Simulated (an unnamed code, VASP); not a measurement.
Two plane-wave programs on YN

INCAR

```
SYSTEM = YN
  ALGO = Fast
  EDIFF = 1E-6
  ENCUT = 520
  GGA = PE
  ISIF = 2
  ISMEAR = 0
  LASPH = .True.
  LCHARG = .True.
  LELF = .True.
  LREAL = .False.
  LVHAR = .True.
  LWAVE = .False.
  NBANDS = 15
  NELM = 100
  PREC = Accurate
  SIGMA = 0.03
```

The input KPOINTS:

```
k-points
0
Gamma
  12 12 12
  0 0 0
```

POSCAR

```
YN
1.0
   -0.0731550000      2.4385000000      2.4385000000
    2.3653450000      0.0000000000      2.3653450000
    2.4385000000      2.4385000000     -0.0731550000
Y N
1 1
Direct
    0.0000000000      0.0000000000      0.0000000000
    0.5000000000      0.5000000000      0.5000000000
```

Input for the unnamed code:

```yaml
crystal:
  lattice:
    - [-0.073155, 2.4385, 2.4385]
    - [2.365345, 0.0, 2.365345]
    - [2.4385, 2.4385, -0.073155]
  atoms:
    - { symbol: "Y", position: [0.0, 0.0, 0.0] }
    - { symbol: "N", position: [0.5, 0.5, 0.5] }
basis:
  ecutwfc: 420
kpoints:
  mp_grid: { grid: [12, 12, 12] }
hamiltonian:
  xc: pbe
scf:
  occupations: { method: gaussian, width: 0.03 }
output:
  forces: true
  stress: true
  eigenvalues: true
```

Change from the starting cell: strain -0.0600 x Voigt [0, 0, 0, 0, 1, 0], atoms carried along.

Alike in both runs: task single point; functional PBE; k mesh 12 × 12 × 12; occupations gaussian, width 0.03 eV; no spin polarisation.

```csv
,VASP,unnamed code
version,VASP 6.6.1,unnamed code
potentials or method,"VASP PAW PBE potentials, release 64 (Y_sv, N)","scalar-relativistic, plane waves, PAW"
plane-wave cutoff (eV),520,420
valence electrons in the cell,16,16
```

VASP gave:

* gap on the k mesh at the Fermi level (eV): none
* pressure (GPa): 2.8
* largest component of the traceless stress (GPa): 7.52

Question: Which values does the unnamed code return?

Answer: gap on the k mesh at the Fermi level (eV): 0.02; pressure (GPa): 3.0; largest component of the traceless stress (GPa): 7.52.

A gap of «none» marks a metal or a gap that the smearing closes.
